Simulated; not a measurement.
## ScB2 under changes of volume

One of the cells (10.083 Å³/atom); the others are scaled copies at fixed shape and fractional positions:

```
CELL_PARAMETERS angstrom
3.15000 0.00000 0.00000
-1.57500 2.72798 0.00000
0.00000 0.00000 3.52000
ATOMIC_POSITIONS crystal
Sc 0.00000 0.00000 0.00000
B 0.66667 0.33333 0.50000
B 0.33333 0.66667 0.50000
```

- Program: an electronic-structure code
- Functional: PBE
- Potentials or basis: built-in PAW
- Cutoff: 420 eV (not typed: the program's choice for these potentials)
- k mesh: 10 × 10 × 8
- Occupations: fermi-dirac, width 0.05 eV
- Spin: no spin polarisation

```tsv
volume (Å³/atom)	energy over the lowest point (meV/atom)	pressure (GPa)
9.478	20.62	12.4
9.679	8.14	7.6
9.881	1.44	3.2
10.083	0.00	-0.8
10.284	?	?
10.486	11.01	-7.7
10.688	22.64	-10.7
```

Question: What does the run at 10.284 Å³/atom give?

Answer: Energy over the lowest point 3.35 meV/atom; pressure -4.4 GPa.

Worked out: A Birch-Murnaghan fit of order 3 (a polynomial in V^(-2/3)) to the other rows has its minimum at 10.04 Å³/atom with B0 = V·E''(V) = 193 GPa and B' = 3.9 at fixed shape and positions, which overstates the stiffness. It gives 3.33 meV/atom at 10.284 Å³/atom, against the run's 3.35, and -dE/dV = -4.4 GPa, against -4.4.

Energies are extrapolated to zero smearing.

Cost: 7 timed runs behind this (PBE single point; inputs of 3 atoms) took 0.95 to 1.2 s of wall time each (median 1.2 s), on 2 threads of Arm Neoverse V1. Launch command: `dft run input.yaml --threads 2 --pin off --max-ram 5120MiB --backend cpu --events-out ev --progress --plain --runs-dir out`. The hosts were shared, and the program was a development build.
